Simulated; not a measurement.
**Questions on the electronic state of AlCr$_{2}$B$_{2}$**

AlCr$_{2}$B$_{2}$ is taken as a measured crystal structure (space group Cmmm), 5 atoms in the cell. Sizeable forces remain on the atoms, so the positions aren't those of the computed minimum. The computed pressure is over 10 GPa in size, so the cell is far from the computed equilibrium volume. Source: COD entry 4343334, which need not be the ambient phase.

```xyz
5
Lattice="1.4687 -5.5256 0.0000 1.4687 5.5256 0.0000 0.0000 0.0000 2.9675" Properties=species:S:1:pos:R:3 pbc="T T T"
Cr    1.4687   -3.9027    0.0000
Cr    1.4687    3.9027    0.0000
Al    1.4687    0.0000    1.4837
B     1.4687   -2.2765    1.4837
B     1.4687    2.2765    1.4837
```

Numbers behind element symbols give the atom's place in this list.

These are results of a development build ahead of 0.2.0, DFT, PBEsol, PAW, plane waves, scalar-relativistic, not measurements.

* Plane-wave cutoff: 420 eV
* k-point mesh: 7×7×7 (Γ-centred)
* Occupations: Fermi–Dirac smearing, 0.1 eV

“Lowest” means lowest among the runs made in this cell.

Question: The cell was converged 13 times from various starts and settings. Describe the lowest state found.

Answer: Non-magnetic, no gap on the k-mesh.

Question: Which atoms feel the largest force in the lowest state, and how large is it?

Answer: Cr1, Cr2: 0.53 eV/Å.

The run behind this (5 atoms in its input) took 9.1 s (wall time) on 2 threads (processor not recorded).
